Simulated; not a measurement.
# HfS3 (P2_1/m): equation of state

Aim: energy against volume of HfS3 in PBEsol, for its equilibrium volume and stiffness.

All numbers are computed with an electronic-structure code; they aren't measurements. Logs are shortened: lines on timing, memory, paths and dates and some standing lists are left out, and cuts for length are marked.

### Step 1. The structure

Symmetry: P2_1/m, No. 11, monoclinic system. The conventional cell has a = 5.134 Å, b = 3.599 Å, c = 9.169 Å, α = 90.00°, β = 97.56°, γ = 90.00°. Hf (site symmetry m) is surrounded by 8 S at 2.58 to 2.72 Å. S (site symmetry m) is surrounded by 1 S at 2.07 Å. S (site symmetry m) has 4 Hf at 2.58 to 2.72 Å as nearest neighbours. Around S (site symmetry m) lie 1 S at 2.07 Å.

The cell is a database's computed one.

### Step 2. Single point, PBEsol, 19.73 Å³/atom (volume scaled by 0.94)

input.yaml

```yaml
crystal:
  lattice:
    - [5.0292063594, 0.0, 0.0]
    - [0.0, 3.5254172141, 0.0]
    - [-1.1812652011, 0.0, 8.9039028753]
  atoms:
    - { symbol: Hf, position: [0.71441515, 0.25, 0.34864046] }
    - { symbol: Hf, position: [0.28558485, 0.75, 0.65135954] }
    - { symbol: S, position: [0.47284278, 0.75, 0.17804855] }
    - { symbol: S, position: [0.52715722, 0.25, 0.82195145] }
    - { symbol: S, position: [0.76229764, 0.75, 0.55190101] }
    - { symbol: S, position: [0.23770236, 0.25, 0.44809899] }
    - { symbol: S, position: [0.12427096, 0.25, 0.82181522] }
    - { symbol: S, position: [0.87572904, 0.75, 0.17818478] }
hamiltonian:
  xc: pbesol
  pseudopotentials: { kind: paw }
kpoints:
  mp_grid: { grid: [5, 7, 3] }
scf:
  occupations: { method: fermi_dirac, width: 0.05 }
output:
  forces: true
  stress: true
  eigenvalues: true
```

Potentials or basis: built-in PAW.

On the command line:

```
$ dft run input.yaml --threads 4 --pin off --max-ram 11264MiB --backend cpu --events-out ev --progress --plain --runs-dir out
```

The log of the run:

```text
Warning: RAYON_NUM_THREADS=4 ignored (pool sized by the plan → 4); use --threads N
Engine: dft, aarch64-unknown-linux-gnu
Pseudopotentials: kind: paw
Pseudopotential: Hf, paw, valence charge 26, recommended cutoff 420 eV (normal), Hf.paw
Pseudopotential: S, paw, valence charge 6, recommended cutoff 420 eV (normal), S.paw
Functional definition: PBEsol
  exchange = pbesol_x
  correlation = pbesol_c
Crystal: 8 atoms, lattice volume = 157.867 Å³
Basis set: ecut = 420 eV, 3073 PW (Γ), exchange–correlation on 72×48×128 points (8 copies of the dense FFT grid, shifted against one another)
Bands: 53, of which v1, the nominal top of the filled ones, is band 44 counted from 1 (43 counted from 0)
Symmetry: 4 space group operations
Space group: P21/m (ITA 11), of the structure as read, at distance tolerance 5.4e-5 Å
k-points: 32 of 105
Non-local potential: Hf, projectors of the file, l = 0: 3, l = 1: 2, l = 2: 2, l = 3: 3
Non-local potential: S, projectors of the file, l = 0: 2, l = 1: 2, l = 2: 2
PAW form: soft (Blöchl's): semilocal exchange-correlation on the pseudo side does not see the compensation charge
PAW frozen core: Hf, regenerated for the run's functional, and the local potential with it (the file was generated under x = pbe(κ = 0.804, μ = 0.2195149727645171), c = pbe(β = 0.06672455060314922))
PAW frozen core: S, regenerated for the run's functional, and the local potential with it (the file was generated under x = pbe(κ = 0.804, μ = 0.2195149727645171), c = pbe(β = 0.06672455060314922))
PAW one-centre angular grid: Hf, 590 points (default); XC on 64 Gauss nodes
PAW one-centre angular grid: S, 110 points (default); XC on 64 Gauss nodes
Initial density: superposition of atomic densities (neutral atoms: chi_scale 0, normalization atom), corrected by the library's trained network
Initial wavefunctions: pseudopotential atomic-orbital guess
Functional: x = pbesol(κ = 0.804, μ = 0.12345679012345678), c = pbesol(β = 0.046)
SCF iter   1: F=—  HF=-36515.313964 eV  |F-HF|=—  |Δ(HF+E_count)|=         —  Δρ=6.47e-3  dr2=1.57e-1  ethr=1.77e-3  ⟨swp⟩=6.2  Hψ=6828  notcnv=0  defer=3
preconditioner: auto → Resta (q_TF=auto, 2.475 Å⁻¹)  ε∞=5.7  [insulator: Δε(μ)=0.796 eV  Ē_g=11.586 eV  σ=0.050 eV  W_gap=1.00  n_scr=40 (ndim 8)  ℏωp=25.1 eV  f_vac=0.056  D(μ)=0.00/eV (n_scr^D=0)  ε∞_Penn≈5.7]
SCF iter   2: F=—  HF=-36515.289280 eV  |F-HF|=—  |Δ(HF+E_count)|=   2.47e-2  Δρ=2.52e-3  dr2=1.16e-2  ethr=1.78e-4  ⟨swp⟩=2.7  Hψ=2267  notcnv=0  defer=82
SCF iter   3: F=—  HF=-36515.289529 eV  |F-HF|=—  |Δ(HF+E_count)|=   2.49e-4  Δρ=1.01e-3  dr2=1.72e-3  ethr=1.32e-5  ⟨swp⟩=2.0  Hψ=2631  notcnv=0  defer=50
automatic band count: iteration 3 solves 52 bands in place of 53: the levels show a gap, and the empty bands left out lie too high to hold charge; the band table lists the bands solved (type scf.n_extra_bands for more)
SCF iter   4: F=—  HF=-36515.289768 eV  |F-HF|=—  |Δ(HF+E_count)|=   2.38e-4  Δρ=4.54e-4  dr2=4.06e-4  ethr=1.95e-6  ⟨swp⟩=2.0  Hψ=3022  notcnv=0  defer=50
SCF iter   5: F=—  HF=-36515.289569 eV  |F-HF|=—  |Δ(HF+E_count)|=   1.99e-4  Δρ=1.42e-4  dr2=3.43e-5  ethr=4.61e-7  ⟨swp⟩=2.0  Hψ=3022  notcnv=0  defer=50
SCF iter   6: F=—  HF=-36515.289694 eV  |F-HF|=—  |Δ(HF+E_count)|=   1.25e-4  Δρ=3.25e-5  dr2=2.84e-6  ethr=3.90e-8  ⟨swp⟩=2.0  Hψ=3032  notcnv=0  defer=50
SCF iter   7: F=—  HF=-36515.289695 eV  |F-HF|=—  |Δ(HF+E_count)|=   9.12e-7  Δρ=9.10e-6  dr2=2.58e-7  ethr=3.23e-9  ⟨swp⟩=2.0  Hψ=2640  notcnv=0  defer=50
SCF iter   8: F=-36515.289695 eV  HF=-36515.289695 eV  |F-HF|=1.11e-9  |Δ(HF+E_count)|=   1.79e-7  Δρ=3.41e-6  dr2=3.55e-8  ethr=1.14e-10  ⟨swp⟩=8.4  Hψ=6775  notcnv=0
SCF 1 converged in 8 iterations: F = -36515.289695 eV  dr2 = 3.55e-8
SCF converged after 8 iterations
Free energy (F): -36515.289695 eV
Harris-Foulkes:  -36515.289695 eV  (|F-HF|=1.11e-9)
Internal energy: -36515.289684 eV  (E = F + TS)
E sigma→0 (E₀):  -36515.289690 eV
Entropy (-TS):   -0.000012 eV (-0.001 meV/atom)
Fermi energy:    10.092173 eV
--- Per-component energies (eV) ---
  E_band       = -325.770965
  E_kinetic    = 1496.760291
  E_local      = -17961.364379  (includes V_loc(G=0)·N_el)
  E_nonlocal   = -2303.175818
  E_hartree    = 8345.695982
  E_xc         = -1176.496083
  E_vxc        = -1062.038816  (∫ρ·V_xc dr)
  E_paw        = -17118.614039  (= ΣΔE_a)
  E_vpaw       = 2812.656427  (= ΣTr[D̂ρ^β])
  E_aug_tail   = 0.000007  (compensation charges beyond the density's cutoff)
  E_ewald      = -7800.969523
  E_core_change = 2.873879  (= ΣΔE_core)
  E_smearing   = -0.000012  (= −TS)
  E_closure    = -0.000000  (closes the sum)
  Σ components = -36515.289695   (vs F -36515.289695, Δ=0.00e0)
--- Forces (eV/Å), atoms counted from 1 ---
  atom   1  Hf     0.00199532     0.00000000     0.12507305
  atom   2  Hf    -0.00199532    -0.00000000    -0.12507305
  atom   3  S     -1.22938191    -0.00000000    -0.38918747
  atom   4  S      1.22938191     0.00000000     0.38918747
  atom   5  S     -0.00486909     0.00000000     0.50883777
  atom   6  S      0.00486909    -0.00000000    -0.50883777
  atom   7  S     -1.23398966     0.00000000     0.37557015
  atom   8  S      1.23398966    -0.00000000    -0.37557015
  max |Σ_I F_I| component: 0.00e0 eV/Å
--- Stress (GPa, compression-positive) ---
        6.003554       0.000000       0.030450
        0.000000       4.818845       0.000000
        0.030450       0.000000       4.577974
  P = ⅓ Tr σ = 5.1335 GPa (51.335 kbar)
--- Band table (eV; the first three rows and the last of 32) ---
  k-point 0: bands = ["-51.8102", "-51.8090", "-20.6713", "-20.6332", "-20.5262", "-20.5163", "-20.4466", "-20.4199", "-6.0405", "-5.7410", "-3.3667", "-2.1525", "-1.8033", "-1.8008", "-1.7914", "-1.7811", "-1.7708", "-1.7668", "-1.7555", "-1.7555", "-1.7511", "-1.7461", "-1.7410", "-1.7212", "-1.7193", "-1.5323", "-0.4487", "-0.4315", "3.3766", "3.6848", "4.4119", "4.7167", "4.8464", "5.8140", "5.9789", "7.0075", "7.4478", "8.4532", "8.9540", "9.1014", "9.1227", "9.2850", "9.4936", "9.6082", "10.5847", "11.2908", "13.4970", "13.5351", "13.8162", "14.1619", "14.3571", "14.4026"]
  k-point 1: bands = ["-51.8102", "-51.8090", "-20.6713", "-20.6333", "-20.5262", "-20.5163", "-20.4466", "-20.4199", "-5.9725", "-5.8229", "-3.3449", "-2.1525", "-1.8033", "-1.8008", "-1.7931", "-1.7765", "-1.7710", "-1.7666", "-1.7556", "-1.7554", "-1.7511", "-1.7461", "-1.7408", "-1.7212", "-1.7193", "-1.5333", "-0.4529", "-0.4274", "3.4519", "3.6759", "3.8982", "4.7201", "5.4189", "5.8417", "5.9389", "7.1486", "7.4839", "8.1246", "8.8569", "9.1292", "9.1983", "9.2771", "9.4525", "9.5854", "10.5032", "11.3778", "13.4811", "13.5482", "13.8466", "14.0191", "14.2713", "14.4077"]
  k-point 2: bands = ["-51.8091", "-51.8080", "-20.6612", "-20.6297", "-20.5651", "-20.5593", "-20.4411", "-20.4170", "-5.9240", "-5.6729", "-3.3009", "-2.1455", "-1.8017", "-1.8007", "-1.7911", "-1.7826", "-1.7764", "-1.7740", "-1.7568", "-1.7550", "-1.7458", "-1.7421", "-1.7407", "-1.7236", "-1.7228", "-1.5269", "-0.3951", "-0.3803", "3.5221", "3.6463", "4.5857", "4.8258", "4.8723", "5.5967", "5.8757", "6.7875", "6.9296", "8.3915", "8.5687", "8.6013", "8.8189", "8.9513", "9.1341", "9.3052", "11.3754", "11.9089", "13.4807", "13.6251", "13.9463", "14.0437", "14.1180", "14.1346"]
  k-point 31: bands = ["-51.8043", "-51.8043", "-20.7322", "-20.7311", "-20.6111", "-20.6079", "-20.4177", "-20.4158", "-5.3209", "-5.2889", "-2.3860", "-2.2694", "-1.8406", "-1.8378", "-1.7945", "-1.7943", "-1.7856", "-1.7838", "-1.7526", "-1.7526", "-1.7414", "-1.7396", "-1.7292", "-1.7290", "-1.6635", "-1.6222", "-0.9907", "-0.9704", "3.7747", "3.9626", "5.2072", "5.3003", "5.9200", "6.0508", "6.0954", "6.1876", "6.3523", "6.4349", "7.5102", "7.6159", "7.8439", "8.0770", "8.4921", "8.5459", "11.6956", "11.8027", "12.9579", "13.3043", "13.5657", "13.7398", "14.0750", "14.4337"]
```

Run time: 4.7 s. Hardware: 4 threads of Arm Neoverse V1, shared host; peak memory 0.61 GiB.

Results:

| Quantity | Value |
| --- | --- |
| Free energy | -36515.2897 eV |
| Pressure | 5.1 GPa |
| Largest force | 1.290 eV/Å |
| Band gap on the k mesh | 0.87 eV, indirect (least direct gap 0.92 eV) |

Caveat: odd divisions of the mesh miss points on the zone boundary, where band edges often lie, so the gap on the mesh can be too wide; spin-orbit coupling is left out, which moves the levels of the heavy elements; this functional lacks dispersion, which binds the layers, so the pressure and a relaxed spacing across them are unreliable; the PAW data sets come from PBE, with cores solved anew for the run's functional, which leaves a small shift of forces and pressure; forces of over 1 eV/Å show positions far from the minimum, so gaps and moduli don't describe the material at rest.

### Step 3. Single point, PBEsol, 20.15 Å³/atom (volume scaled by 0.96)

Edit input.yaml of step 2 so:

```diff
@@ -2,5 +2,5 @@
   lattice:
-    - [5.0292063594, 0.0, 0.0]
-    - [0.0, 3.5254172141, 0.0]
-    - [-1.1812652011, 0.0, 8.9039028753]
+    - [5.0646244726, 0.0, 0.0]
+    - [0.0, 3.5502449139, 0.0]
+    - [-1.1895842442, 0.0, 8.9666084826]
   atoms:
```

Potentials or basis: built-in PAW.

On the command line:

```
$ dft run input.yaml --threads 4 --pin off --max-ram 11264MiB --backend cpu --events-out ev --progress --plain --runs-dir out
```

Wall time 4.9 s (4 threads of Arm Neoverse V1, shared host); peak memory 0.62 GiB.

It converged, with:

- Free energy: -36515.3712 eV
- Pressure: 2.7 GPa
- Largest force: 0.933 eV/Å
- Band gap on the k mesh: 0.91 eV, indirect (least direct gap 0.96 eV)

Caveat: odd divisions of the mesh miss points on the zone boundary, where band edges often lie, so the gap on the mesh can be too wide; spin-orbit coupling is left out, which moves the levels of the heavy elements; this functional lacks dispersion, which binds the layers, so the pressure and a relaxed spacing across them are unreliable; the PAW data sets come from PBE, with cores solved anew for the run's functional, which leaves a small shift of forces and pressure.

### Step 4. Single point, PBEsol, 20.57 Å³/atom (volume scaled by 0.98)

Edit input.yaml of step 3 so:

```diff
@@ -2,5 +2,5 @@
   lattice:
-    - [5.0646244726, 0.0, 0.0]
-    - [0.0, 3.5502449139, 0.0]
-    - [-1.1895842442, 0.0, 8.9666084826]
+    - [5.099554021, 0.0, 0.0]
+    - [0.0, 3.5747301353, 0.0]
+    - [-1.1977885327, 0.0, 9.028449116]
   atoms:
```

On the command line:

```
$ dft run input.yaml --threads 4 --pin off --max-ram 11264MiB --backend cpu --events-out ev --progress --plain --runs-dir out
```

It took 5.1 s on 4 threads of Arm Neoverse V1, shared host; peak memory 0.62 GiB.

The run converged. Its results:

```
Free energy            : -36515.4037 eV
Pressure               : 0.5 GPa
Largest force          : 0.611 eV/Å
Band gap on the k mesh : 0.96 eV, indirect (least direct gap 1.00 eV)
```

Caveat: odd divisions of the mesh miss points on the zone boundary, where band edges often lie, so the gap on the mesh can be too wide; spin-orbit coupling is left out, which moves the levels of the heavy elements; this functional lacks dispersion, which binds the layers, so the pressure and a relaxed spacing across them are unreliable; the PAW data sets come from PBE, with cores solved anew for the run's functional, which leaves a small shift of forces and pressure.

### Step 5. Single point, PBEsol, 20.99 Å³/atom

Edit input.yaml of step 4 so:

```diff
@@ -2,5 +2,5 @@
   lattice:
-    - [5.099554021, 0.0, 0.0]
-    - [0.0, 3.5747301353, 0.0]
-    - [-1.1977885327, 0.0, 9.028449116]
+    - [5.1340115123, 0.0, 0.0]
+    - [0.0, 3.59888445, 0.0]
+    - [-1.205881944, 0.0, 9.0894540011]
   atoms:
@@ -25 +25,5 @@
   eigenvalues: true
+  write_density: true
+  write_potential: true
+  elf: true
+  volumetric_format: npy
```

On the command line:

```
$ dft run input.yaml --threads 4 --pin off --max-ram 11264MiB --backend cpu --events-out ev --progress --plain --runs-dir out
```

Run time: 7.4 s. Hardware: 4 threads of Arm Neoverse V1, shared host; peak memory 0.64 GiB.

Results (log left out):

- Free energy: -36515.3922 eV
- Pressure: -1.5 GPa
- Largest force: 0.344 eV/Å
- Band gap on the k mesh: 1.00 eV, indirect (least direct gap 1.04 eV)

Caveat: odd divisions of the mesh miss points on the zone boundary, where band edges often lie, so the gap on the mesh can be too wide; spin-orbit coupling is left out, which moves the levels of the heavy elements; this functional lacks dispersion, which binds the layers, so the pressure and a relaxed spacing across them are unreliable; the PAW data sets come from PBE, with cores solved anew for the run's functional, which leaves a small shift of forces and pressure.

### Step 6. Single point, PBEsol, 21.41 Å³/atom (volume scaled by 1.02)

Edit input.yaml of step 5 so:

```diff
@@ -2,5 +2,5 @@
   lattice:
-    - [5.1340115123, 0.0, 0.0]
-    - [0.0, 3.59888445, 0.0]
-    - [-1.205881944, 0.0, 9.0894540011]
+    - [5.1680125794, 0.0, 0.0]
+    - [0.0, 3.6227188165, 0.0]
+    - [-1.2138681499, 0.0, 9.149650815]
   atoms:
@@ -25,5 +25 @@
   eigenvalues: true
-  write_density: true
-  write_potential: true
-  elf: true
-  volumetric_format: npy
```

Potentials or basis: built-in PAW.

On the command line:

```
$ dft run input.yaml --threads 4 --pin off --max-ram 11264MiB --backend cpu --events-out ev --progress --plain --runs-dir out
```

It took 5.4 s on 4 threads of Arm Neoverse V1, shared host; peak memory 0.64 GiB.

It converged, with:

| Property | Result |
| --- | --- |
| Free energy | -36515.3411 eV |
| Pressure | -3.3 GPa |
| Largest force | 0.248 eV/Å |
| Band gap on the k mesh | 1.04 eV, indirect (least direct gap 1.07 eV) |

Caveat: odd divisions of the mesh miss points on the zone boundary, where band edges often lie, so the gap on the mesh can be too wide; spin-orbit coupling is left out, which moves the levels of the heavy elements; this functional lacks dispersion, which binds the layers, so the pressure and a relaxed spacing across them are unreliable; the PAW data sets come from PBE, with cores solved anew for the run's functional, which leaves a small shift of forces and pressure.

### Step 7. Single point, PBEsol, 21.83 Å³/atom (volume scaled by 1.04)

Edit input.yaml of step 6 so:

```diff
@@ -2,5 +2,5 @@
   lattice:
-    - [5.1680125794, 0.0, 0.0]
-    - [0.0, 3.6227188165, 0.0]
-    - [-1.2138681499, 0.0, 9.149650815]
+    - [5.201572043, 0.0, 0.0]
+    - [0.0, 3.6462436238, 0.0]
+    - [-1.2217506315, 0.0, 9.2090657968]
   atoms:
```

On the command line:

```
$ dft run input.yaml --threads 4 --pin off --max-ram 11264MiB --backend cpu --events-out ev --progress --plain --runs-dir out
```

It took 5.4 s on 4 threads of Arm Neoverse V1, shared host; peak memory 0.64 GiB.

The run converged. Its results:

| Quantity | Value |
| --- | --- |
| Free energy | -36515.2542 eV |
| Pressure | -4.9 GPa |
| Largest force | 0.407 eV/Å |
| Band gap on the k mesh | 1.07 eV, indirect (least direct gap 1.10 eV) |

Caveat: odd divisions of the mesh miss points on the zone boundary, where band edges often lie, so the gap on the mesh can be too wide; spin-orbit coupling is left out, which moves the levels of the heavy elements; this functional lacks dispersion, which binds the layers, so the pressure and a relaxed spacing across them are unreliable; the PAW data sets come from PBE, with cores solved anew for the run's functional, which leaves a small shift of forces and pressure.

### Step 8. Single point, PBEsol, 22.25 Å³/atom (volume scaled by 1.06)

Edit input.yaml of step 7 so:

```diff
@@ -2,5 +2,5 @@
   lattice:
-    - [5.201572043, 0.0, 0.0]
-    - [0.0, 3.6462436238, 0.0]
-    - [-1.2217506315, 0.0, 9.2090657968]
+    - [5.2347039684, 0.0, 0.0]
+    - [0.0, 3.6694687316, 0.0]
+    - [-1.2295326924, 0.0, 9.2677238483]
   atoms:
```

On the command line:

```
$ dft run input.yaml --threads 4 --pin off --max-ram 11264MiB --backend cpu --events-out ev --progress --plain --runs-dir out
```

Wall time 5.5 s (4 threads of Arm Neoverse V1, shared host); peak memory 0.65 GiB.

The run converged. Its results:

| Item | Value |
| --- | --- |
| Free energy | -36515.1351 eV |
| Pressure | -6.4 GPa |
| Largest force | 0.633 eV/Å |
| Band gap on the k mesh | 1.10 eV, indirect (least direct gap 1.13 eV) |

Caveat: odd divisions of the mesh miss points on the zone boundary, where band edges often lie, so the gap on the mesh can be too wide; spin-orbit coupling is left out, which moves the levels of the heavy elements; this functional lacks dispersion, which binds the layers, so the pressure and a relaxed spacing across them are unreliable; the PAW data sets come from PBE, with cores solved anew for the run's functional, which leaves a small shift of forces and pressure.

### Step 9. Equation of state, PBEsol

Potentials or basis: built-in PAW.

No new run: the results of the series are fitted here.

What came out:

- Equilibrium volume: 20.67 Å³/atom
- Bulk modulus at fixed shape and positions: 101 GPa
- Pressure derivative of the bulk modulus: 4.1

Energy against volume, from the lowest point:
```
volume (Å³/atom)  energy (meV/atom)
          19.733              14.25
          20.153               4.07
          20.573               0.00
          20.993               1.43
          21.413               7.83
          21.833              18.69
          22.252              33.58
```

Caveat: the cell was scaled at fixed shape and fractional positions, which overstates the stiffness of a crystal with free parameters, most of all of layers and chains; this functional lacks dispersion, which binds the layers, so the pressure and a relaxed spacing across them are unreliable. The run has no spin-orbit coupling, so splittings on Hf are missing.
